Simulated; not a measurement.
# Two inputs for ZnF2

Cell: a computed structure from the Materials Project (it need not be an observed phase).

```cif
data_ZnF2
_symmetry_space_group_name_H-M 'Pbcn'
_symmetry_Int_Tables_number 60
_cell_length_a 4.6813
_cell_length_b 5.6562
_cell_length_c 5.1429
_cell_angle_alpha 90.000
_cell_angle_beta 90.000
_cell_angle_gamma 90.000
loop_
_atom_site_label
_atom_site_type_symbol
_atom_site_symmetry_multiplicity
_atom_site_Wyckoff_symbol
_atom_site_fract_x
_atom_site_fract_y
_atom_site_fract_z
Zn Zn 4 c 0.5000 0.6626 0.7500
F F 8 d 0.7315 0.6115 0.0806
```

One atom of each set is listed.

Reference run. Computed with an electronic-structure code: DFT, PBE, plane waves and PAW, scalar-relativistic, 420 eV cutoff, Γ-centred 5×4×5 k-points, Fermi–Dirac smearing 0.02 eV.

Q: The input is changed as follows: `basis.ecutwfc`: not typed → 22.0 Ry; `scf.algorithm`: not typed → direct_min. What happens to V_zz (10²¹ V/m²) and η?

A: 

| site | V_zz reference | η reference | V_zz changed | η changed |
| --- | --- | --- | --- | --- |
| Zn | -0.96 | 0.18 | -0.96 | 0.19 |
| F | -8.70 | 0.60 | -8.14 | 0.60 |

The largest change of V_zz is on F, from -8.70 to -8.14. In per cent, |V_zz| changes by 0 on Zn, -6 on F (all sites that start above 0.5). SCF iterations: 7 and 6. New warnings: cutoff below recommended. In the changed run the cutoff of 299 eV lies below the one recommended for these PAW files, so its values aren't converged ones.

On the reference run: At this cell the PBE pressure is 6 GPa, so with PBE the cell would grow if it were relaxed. The entry's cell may itself be off.

Time and hardware: of two timed runs behind this (inputs of 12 atoms), the shorter took 17 s of wall time and the longer 38 s, on one thread of AMD EPYC 7R43 (Zen 3). Launch command: `dft run input.yaml --threads 1 --pin off --max-ram 2560MiB --backend cpu --events-out ev --progress --plain --runs-dir out`. The hosts were shared with other jobs. The program was a development build.
